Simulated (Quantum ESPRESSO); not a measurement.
CaF2, 3 atoms in the cell. The typed cell holds 3 atoms: a = 3.750 Å, b = 3.750 Å, c = 3.023 Å, α = 90.00°, β = 90.00°, γ = 90.00°. The cell comes from a database or a generator and needn't be the stable form of this composition. The cell isn't the ideal one: atoms moved at random, drawn with an rms of 0.05 Å.

| Property | Result |
| --- | --- |
| Program | Quantum ESPRESSO 7.5 |
| Task | single point |
| Functional | PBE |
| Potentials or basis | SSSP 1.3 efficiency PBE |
| Cutoff | 748 eV |
| Density cutoff | 5987 eV |
| k mesh | 7 × 7 × 9 |
| Occupations | fermi-dirac, width 0.05 eV |
| Spin | no spin polarisation |
| Mixing beta | 0.5 |
| Most SCF iterations | 120 |
| SCF threshold | 6e-10 Ry |

Potentials or basis: SSSP 1.3 efficiency PBE.

Launch:

```sh
$ OMP_NUM_THREADS=1 pw.x -in pw.in > pw.out
```

Hardware: 1 thread of Arm Neoverse V1 (shared host).

How long does it take, and how much memory?

Run time: 110 s on 1 thread of Arm Neoverse V1, with other jobs on the host, peak memory 0.32 GiB. Counts: scf iterations 9, k pools 1, bands 19, k points 221, g dense 44771.
